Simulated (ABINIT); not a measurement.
Runs of ABINIT 10.8.3 (patched build) on Cs. Symmetry: Fm-3m, No. 225, cubic system. The conventional cell has a = 7.897 Å, b = 7.897 Å, c = 7.897 Å, α = 90.00°, β = 90.00°, γ = 90.00°. This isn't the form of Cs at room conditions, which is bcc.

| task | level | potentials or basis | cell | k mesh | cutoff (eV) | smearing | cell freedom (optcell) | optimiser (ionmov) | cutoff smearing ecutsm (Ha) | force stop (Ha/bohr) | stop of the response cycle (tolvrs) | gap on the mesh (eV) | pressure (GPa) | relaxed volume (Å³/atom) |
| --- | --- | --- | --- | --- | --- | --- | --- | --- | --- | --- | --- | --- | --- | --- |
| relaxation of cell and atoms | PBEsol | PseudoDojo NC SR PBEsol v0.4.1 standard | relaxed | 4 × 4 × 4 | 680 | fermi-dirac 0.05 eV | 2 | 2 | 0.5 | 2e-05 | - | none | 0.0 | 109.88 |
| phonon dispersion | LDA | PseudoDojo NC SR LDA v0.4.1 standard | as given | 6 × 6 × 6 | 490 | methfessel-paxton 0.1 eV | - | - | - | - | 1e-08 | none | -0.4 | - |
| single point | PBEsol | PseudoDojo NC SR PBEsol v0.4.1 standard | cell relaxed | 4 × 4 × 4 | 680 | fermi-dirac 0.05 eV | - | - | - | - | - | none | 0.0 | - |
| positron lifetime | PBEsol | JTH PAW PBE v2.0 | cell relaxed at zero pressure by an earlier run | 4 × 4 × 4 | 544 | gaussian 0.2 eV | - | - | 0.5 | - | - | none | 0.0 | - |
| phonons at a zone-boundary q | PBEsol | PseudoDojo NC SR PBEsol v0.4.1 standard | cell relaxed at zero pressure by an earlier run | 8 × 8 × 8 | 680 | fermi-dirac 0.2 eV | - | - | 0.5 | - | 1e-08 | none | 0.0 | - |
| relaxation of cell and atoms | PBEsol | JTH PAW PBE v2.0 | relaxed | 4 × 4 × 4 | 544 | fermi-dirac 0.05 eV | 2 | 2 | 0.5 | 2e-05 | - | none | 0.0 | (a) |
| single point | LDA | PseudoDojo NC SR LDA v0.4.1 standard | as given | 4 × 4 × 4 | 490 | fermi-dirac 0.05 eV | - | - | - | - | - | none | -0.4 | - |
| elastic constants | PBEsol | PseudoDojo NC SR PBEsol v0.4.1 standard | cell relaxed at zero pressure by an earlier run | 8 × 8 × 8 | 680 | methfessel-paxton 0.1 eV | - | - | 0.5 | - | 1e-10 | none | 0.0 | - |

Alike in all rows: no spin polarisation.

Question: Estimate the missing entries.

Answer: (a) 109.41.

Caveats: the PAW data sets were made with another functional, which shifts forces and pressure a little (some runs); the PAW basis is incomplete for the positron (some runs); the mesh is coarse for a metal's response (some runs).

A k mesh can miss the band edges, and the runs leave out spin-orbit coupling on Cs.

A gap of «none» marks a metal or a gap under the smearing width.

Cost: 8 timed runs behind this took 3.1 s to 36 min of wall time each (median 42 s), on 1 to 4 threads or MPI ranks of various Arm Neoverse and Intel Xeon processors. Of these: LDA single point, 3.1 s on 4 MPI ranks; PBEsol single point, 4 s on 4 MPI ranks; PBEsol cell relaxation (2 runs), 21 to 64 s each on 1 to 4 threads or MPI ranks; PBEsol elastic-constant run, 5.7 min on 4 MPI ranks. Launch command of the longest: `abinit run.abi > log 2>&1`. Each time covers all that its run computed. The hosts were shared with other jobs, which can slow a run.
